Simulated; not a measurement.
LaSe:

```xyz
2
Lattice="0.0000 3.0300 3.0300 3.0300 0.0000 3.0300 3.0300 3.0300 0.0000" Properties=species:S:1:pos:R:3 pbc="T T T"
La    0.0000    0.0000    0.0000
Se    3.0300    3.0300    3.0300
```

Base run:

- Program: an electronic-structure code
- Functional: LDA
- Potentials or basis: all-electron LAPW, relativistic spinors
- Cutoff: 173 eV (chosen from the basis error)
- Basis error allowed: 0.001 eV/atom
- k mesh: 6 × 6 × 6
- Occupations: fermi-dirac, width 0.05 eV
- Spin: spin-orbit coupling, no magnetisation

Its results: pressure -3.2 GPa.

Question: The run is repeated on the same cell with these changes: functional from LDA to PBEsol. What comes out?

Answer: Pressure -1.5 GPa.

PBEsol binds less tightly than LDA, so the same cell stands under more pressure.

Caveats: the k mesh is thin for a metal, which can move the energy by tens of meV per atom.

Time and hardware: of two timed runs behind this (inputs of 2 atoms), the shorter needed 44 s of wall time and the longer 47 s, on 2 threads of Arm Neoverse V2. The hosts were shared, and the program was a development build.
